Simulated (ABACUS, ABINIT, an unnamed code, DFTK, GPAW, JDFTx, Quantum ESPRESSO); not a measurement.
# ZrB: programs and potentials compared

```
CELL_PARAMETERS angstrom
0.00000 2.32500 2.32500
2.32500 0.00000 2.32500
2.32500 2.32500 0.00000
ATOMIC_POSITIONS crystal
Zr 0.99841 0.00989 0.00417
B 0.50243 0.49132 0.51522
```

Atoms were shifted at random by some hundredths of an Å from the given cell, which wasn't relaxed again for these runs.

Alike in all runs: task single point; functional PBE; k mesh 10 × 10 × 10; occupations fermi-dirac, width 0.05 eV; no spin polarisation; no spin-orbit coupling. Pressure is positive in compression and, in plane waves, holds the error of the finite cutoff, which the unnamed code's Pulay term estimates and takes out.

| program and potentials | plane-wave cutoff (eV) | notes | band gap (eV) | pressure (GPa) | largest force (eV/Å) | energy over the undisturbed cell (meV/atom) |
| --- | --- | --- | --- | --- | --- | --- |
| JDFTx, PseudoDojo-SR-PBE-0.5-standard | 1034 | - | no gap | 34.76 | 0.503 | 6.36 |
| GPAW, GPAW PAW data sets (gpaw-data 1.2.1) | 800 | - | no gap | 34.09 | 0.499 | 6.31 |
| Quantum ESPRESSO, SSSP 1.3 efficiency PBE | 748 | - | no gap | 34.49 | 0.501 | 6.33 |
| DFTK, PseudoDojo SR PBE 0.4.1 standard (PBE) | 1034 | - | no gap | 34.73 | 0.503 | - |
| unnamed code, unnamed-code PAW (earlier soft set) | 420 | Pulay term of +0.06 GPa included | no gap | 34.79 | 0.502 | 6.34 |
| ABINIT, JTH PAW PBE v2.0 | 463 | - | no gap | 34.61 | 0.502 | 6.34 |
| ABACUS, PseudoDojo NC SR 0.4.1 PBE standard, plane waves | 1034 | - | no gap | 34.77 | 0.502 | 6.36 |

Force on atom 1 (Zr), eV/Å:

```json
{"program and potentials": "JDFTx, PseudoDojo-SR-PBE-0.5-standard", "x": "-0.170", "y": "0.341", "z": "-0.329"}
{"program and potentials": "GPAW, GPAW PAW data sets (gpaw-data 1.2.1)", "x": "-0.168", "y": "0.338", "z": "-0.326"}
{"program and potentials": "Quantum ESPRESSO, SSSP 1.3 efficiency PBE", "x": "-0.169", "y": "0.339", "z": "-0.327"}
{"program and potentials": "DFTK, PseudoDojo SR PBE 0.4.1 standard (PBE)", "x": "-0.170", "y": "0.341", "z": "-0.329"}
{"program and potentials": "unnamed code, unnamed-code PAW (earlier soft set)", "x": "-0.169", "y": "0.340", "z": "-0.328"}
{"program and potentials": "ABINIT, JTH PAW PBE v2.0", "x": "-0.169", "y": "0.340", "z": "-0.328"}
{"program and potentials": "ABACUS, PseudoDojo NC SR 0.4.1 PBE standard, plane waves", "x": "-0.169", "y": "0.340", "z": "-0.328"}
```

None finds a gap. The pressure spans 34.09 (GPAW, GPAW PAW data sets (gpaw-data 1.2.1)) to 34.79 GPa (unnamed code, unnamed-code PAW (earlier soft set)). The cell lies far from this level's equilibrium.

The functional is the same throughout but for its coding, so the spread measures potentials, basis and numerics; runs on potential files found faulty are left out.

The absence of a gap is no sensitive test of the potentials: ZrB has an odd number of electrons per primitive cell, so spin-degenerate bands cannot all be filled or empty. Chemically, boron brings one electron fewer than carbon does in ZrC, leaving the bonding states of B 2p and Zr 4d character incompletely filled.

The large compressive pressure probably reflects the same weaker bond filling together with boron's larger size, both of which favour a wider lattice than in the carbide. If the cell derives from a measured rocksalt phase, carbon or nitrogen impurities could account for its small size.

The force on Zr points against its displacement relative to B, as expected for a restoring Zr–B interaction. GPAW gives the lowest pressure, largest force and energy rise alike, which suggests a small difference in its description of the short Zr–B contacts, most likely from the data sets. Restoring forces for this one displacement do not establish dynamical stability across the Brillouin zone.

Wall time of the runs with 2 atoms in the input: PBE single point in the unnamed code, 8.6 s on one thread. They ran on various Arm Neoverse and Intel Xeon processors. The hosts were shared with other jobs. The unnamed code was a development build. The version of Quantum ESPRESSO was 7.5.
